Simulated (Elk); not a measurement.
# CuAu (P4/mmm) in Elk: settings compared, part 3 of 3

Elk 11.2.3 (patched build). The steps go on from the part before.

## Step 4: Band structure, PBE

File elk.in:

```
tasks
  0
  21

xctype
  20

rgkmax
  8.0

gmaxvr
  14.0

lmaxapw
  10

lmaxo
  10

nrmtscf
  1.5

nempty
  8

epspot
  1e-06

epsengy
  1e-05

maxscl
  120

stype
  3

swidth
  0.001837466

tforce
  .true.

plot1d
  8 80
  0.0 0.0 0.0
  0.0 0.5 0.0
  0.5 0.5 0.0
  0.0 0.0 0.0
  0.0 0.0 0.5
  0.0 0.5 0.5
  0.5 0.5 0.5
  0.0 0.0 0.5

sppath
  './'

avec
  5.31154667527 0.00000000000 0.00000000000
  0.00000000000 5.31154667527 0.00000000000
  0.00000000000 0.00000000000 6.96364076925

atoms
  2
  'Au.in'
  1
  0.0000000000 0.0000000000 0.0000000000   0.000 0.000 0.000
  'Cu.in'
  1
  0.5000000000 0.5000000000 0.5000000000   0.000 0.000 0.000

ngridk
  9 9 7
```

File Au.in:

```
 'Au'                                       : spsymb
 'gold'                                     : spname
  -79.0000                                  : spzn
   359048.0562                              : spmass
  0.225018E-06    2.4900    44.0868    700    : rminsp, rmt, rmaxsp, nrmt
  22                                        : nstsp
   1   0   1   2.00000  T                   : nsp, lsp, ksp, occsp, spcore
   2   0   1   2.00000  T
   2   1   1   2.00000  T
   2   1   2   4.00000  T
   3   0   1   2.00000  T
   3   1   1   2.00000  T
   3   1   2   4.00000  T
   3   2   2   4.00000  T
   3   2   3   6.00000  T
   4   0   1   2.00000  T
   4   1   1   2.00000  T
   4   1   2   4.00000  T
   4   2   2   4.00000  T
   4   2   3   6.00000  T
   4   3   3   6.00000  F
   4   3   4   8.00000  F
   5   0   1   2.00000  T
   5   1   1   2.00000  F
   5   1   2   4.00000  F
   5   2   2   4.00000  F
   5   2   3   6.00000  F
   6   0   1   1.00000  F
   1                                        : apword
    0.1500   0  F                           : apwe0, apwdm, apwve
   0                                        : nlx
   7                                        : nlorb
   0   2                                    : lorbl, lorbord
    0.1500   0  F                           : lorbe0, lorbdm, lorbve
    0.1500   1  F
   1   2                                    : lorbl, lorbord
    0.1500   0  F                           : lorbe0, lorbdm, lorbve
    0.1500   1  F
   2   2                                    : lorbl, lorbord
    0.1500   0  F                           : lorbe0, lorbdm, lorbve
    0.1500   1  F
   3   2                                    : lorbl, lorbord
    0.1500   0  F                           : lorbe0, lorbdm, lorbve
    0.1500   1  F
   3   2                                    : lorbl, lorbord
    0.1500   0  F                           : lorbe0, lorbdm, lorbve
   -2.9275   0  T
   1   2                                    : lorbl, lorbord
    0.1500   0  F                           : lorbe0, lorbdm, lorbve
   -2.0422   0  T
   2   2                                    : lorbl, lorbord
    0.1500   0  F                           : lorbe0, lorbdm, lorbve
   -0.2406   0  T
```

File Cu.in:

```
 'Cu'                                       : spsymb
 'copper'                                   : spname
  -29.0000                                  : spzn
   115837.2717                              : spmass
  0.371391E-06    2.1300    42.9740    500    : rminsp, rmt, rmaxsp, nrmt
  10                                        : nstsp
   1   0   1   2.00000  T                   : nsp, lsp, ksp, occsp, spcore
   2   0   1   2.00000  T
   2   1   1   2.00000  T
   2   1   2   4.00000  T
   3   0   1   2.00000  T
   3   1   1   2.00000  F
   3   1   2   4.00000  F
   3   2   2   4.00000  F
   3   2   3   6.00000  F
   4   0   1   1.00000  F
   1                                        : apword
    0.1500   0  F                           : apwe0, apwdm, apwve
   0                                        : nlx
   5                                        : nlorb
   0   2                                    : lorbl, lorbord
    0.1500   0  F                           : lorbe0, lorbdm, lorbve
    0.1500   1  F
   1   2                                    : lorbl, lorbord
    0.1500   0  F                           : lorbe0, lorbdm, lorbve
    0.1500   1  F
   2   2                                    : lorbl, lorbord
    0.1500   0  F                           : lorbe0, lorbdm, lorbve
    0.1500   1  F
   1   2                                    : lorbl, lorbord
    0.1500   0  F                           : lorbe0, lorbdm, lorbve
   -2.6152   0  T
   2   2                                    : lorbl, lorbord
    0.1500   0  F                           : lorbe0, lorbdm, lorbve
   -0.1918   0  T
```

Potentials or basis: APW+lo.

The run is started by

```console
> OMP_NUM_THREADS=2 elk
```

INFO.OUT:

```text
┌─────────────────────────┐
│ Elk code version 11.2.3 │
└─────────────────────────┘

All units are atomic (Hartree, Bohr, etc.)

┌─────────────────────────────────────────────────┐
│ Ground-state run starting from atomic densities │
└─────────────────────────────────────────────────┘

Lattice vectors :
   5.311546675       0.000000000       0.000000000
   0.000000000       5.311546675       0.000000000
   0.000000000       0.000000000       6.963640769

Reciprocal lattice vectors :
   1.182929510       0.000000000       0.000000000
   0.000000000       1.182929510       0.000000000
   0.000000000       0.000000000      0.9022845255

Unit cell volume      :    196.4619108
Brillouin zone volume :    1.262586791
[... 249 lines left out ...]
 Coulomb                     :     -43841.035849919
 Coulomb potential           :     -35664.701807989
 nuclear-nuclear             :     -2028.3007889793
 electron-nuclear            :     -48009.977434412
 Madelung                    :     -26008.684945924
 xc potential                :     -566.30756745624
 exchange                    :     -426.90934486604
 correlation                 :     -6.2706455574816
 electron entropic           :    -0.14196362329715E-03
 total energy                :     -20702.947229059
[... 9 lines left out ...]
Charges :
 core                        :    60.00000000
 valence                     :    48.00000000
 interstitial                :    2.927390695
 muffin-tins (core leakage)
  species : 1 (Au)
   atom 1                    :    77.46867121     (  0.5192311928E-03)
  species : 2 (Cu)
   atom 1                    :    27.60393809     (  0.7061113003E-03)
 total in muffin-tins        :    105.0726093
 total calculated charge     :    107.9987709
 total charge                :    108.0000000
 error                       :   0.1229101154E-02

┌──────────────────────────────┐
│ Self-consistent loop stopped │
└──────────────────────────────┘

Warning : core states of species 1 leak from the muffin-tin :   0.5192311928E-03

Warning : core states of species 2 leak from the muffin-tin :   0.7061113003E-03

Wrote STATE.OUT

Warning : forces can be off the total's slope at a low rgkmax or by a GGA

Forces :
 species :    1 (Au)
  atom :    1
   Hellmann-Feynman          :     0.00000000   -0.00000000    0.00000000
   IBS                       :    -0.00000000    0.00000000    0.00000000
   total force               :     0.00000000    0.00000000    0.00000000
   total magnitude           :     0.00000000
 species :    2 (Cu)
  atom :    1
   Hellmann-Feynman          :    -0.00000000    0.00000000    0.00000000
   IBS                       :     0.00000000    0.00000000    0.00000000
   total force               :     0.00000000    0.00000000    0.00000000
   total magnitude           :     0.00000000
```

stdout:

```text
┌─────────────────────────────────┐
│ Elk code version 11.2.3 started │
└─────────────────────────────────┘

Info(readinput): the functional depends on the density's gradient
 twice the muffin-tin radial points are taken where nrmtscf is not given

┌──────────────────┐
│ Current task : 0 │
└──────────────────┘

┌───────────────────┐
│ Current task : 21 │
└───────────────────┘

Info(bandstr):
 Band structure plot written to BAND_Sss_Aaaaa.OUT
 for all species and atoms

 Columns in the file are :
  distance, eigenvalue, total atomic character, l character (l = 0...3)

 Fermi energy is at zero in plot

 Vertex location lines written to BANDLINES.OUT

┌──────────────────┐
│ Elk code stopped │
└──────────────────┘
```

BANDLINES.OUT:

```text
0.000000000      -5.048014622
   0.000000000       3.549013480

  0.5914647551      -5.048014622
  0.5914647551       3.549013480

   1.182929510      -5.048014622
   1.182929510       3.549013480

   2.019386989      -5.048014622
   2.019386989       3.549013480

   2.470529251      -5.048014622
   2.470529251       3.549013480

   3.061994006      -5.048014622
   3.061994006       3.549013480

   3.653458762      -5.048014622
   3.653458762       3.549013480

   4.489916240      -5.048014622
   4.489916240       3.549013480
```

Run time: 66 s. Hardware: 2 threads of Arm Neoverse V1, shared host; peak memory 0.14 GiB.

Results:

```
Free energy                          : -563355.8935 eV
Band gap along the path              : none (metal or under the smearing width)
Density of states at the Fermi level : 0.48 states/eV per cell
```

Levels at the corners of the path, in eV from the Fermi level:
| point | band 20 | band 21 | band 22 | band 23 | band 24 | band 25 | band 26 | band 27 | band 28 | band 29 |
| --- | --- | --- | --- | --- | --- | --- | --- | --- | --- | --- |
| Γ | -2.78 | -2.08 | -1.62 | -1.40 | -1.40 | 2.09 | 8.05 | 10.04 | 10.04 | 16.74 |
| X | -2.97 | -2.92 | -2.34 | -2.13 | -0.81 | -0.11 | 9.42 | 9.54 | 11.36 | 11.37 |
| M | -1.61 | -1.56 | -1.30 | -1.30 | 0.66 | 0.66 | 5.19 | 6.85 | 10.05 | 11.63 |
| Γ | -2.78 | -2.08 | -1.62 | -1.40 | -1.40 | 2.09 | 8.05 | 10.04 | 10.04 | 16.74 |
| Z | -3.15 | -2.70 | -2.30 | -2.27 | -2.27 | -1.91 | 14.35 | 14.63 | 14.63 | 15.16 |
| R | -1.80 | -1.67 | -1.54 | -1.49 | -1.05 | -1.05 | 2.72 | 4.38 | 15.95 | 16.22 |
| A | -3.13 | -2.08 | -1.60 | -1.56 | 5.34 | 5.55 | 5.55 | 6.22 | 6.95 | 7.00 |
| Z | -3.15 | -2.70 | -2.30 | -2.27 | -2.27 | -1.91 | 14.35 | 14.63 | 14.63 | 15.16 |

Caveat: spin-orbit coupling is left out, which moves the levels of the heavy elements; some core charge leaks from the spheres.
